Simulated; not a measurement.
Input of a run:

File input.yaml:

```yaml
crystal:
  lattice:
    - [2.842, 0.0, 0.0]
    - [0.0, 2.842, 0.0]
    - [0.0, 0.0, 3.809]
  atoms:
    - { symbol: Rh, position: [0.5, 0.5, 0.5] }
    - { symbol: Nb, position: [0.0, 0.0, 0.0] }
kpoints:
  mp_grid: { grid: [9, 9, 7] }
scf:
  occupations: { method: fermi_dirac, width: 0.05 }
hamiltonian:
  xc: pbe
  pseudopotentials: { kind: all_electron, lapw: { basis_error: 0.001 } }
output:
  forces: true
  stress: true
  eigenvalues: true
  populations: true
```

Potentials or basis: all-electron LAPW, scalar-relativistic.

Command:

```console
$ dft run input.yaml --threads 1 --pin off --max-ram 3072MiB --backend cpu --events-out ev --progress --plain --runs-dir out
```

Question: What does it give for the pressure?

Answer: 7.3 GPa.

Question: What does it give for the band gap on the k mesh?

Answer: None (metal or under the smearing width).

Stress tensor (GPa, compression positive):
```
6.04 0.00 0.00
0.00 6.04 0.00
0.00 0.00 9.71
```

The PBE single point behind this (2 atoms in its input) needed 42 s of wall time on one thread of Intel Xeon at 2.5 GHz (Skylake/Cascade Lake), with a peak memory of 0.41 GiB. The host was shared with other jobs. The program was a development build.
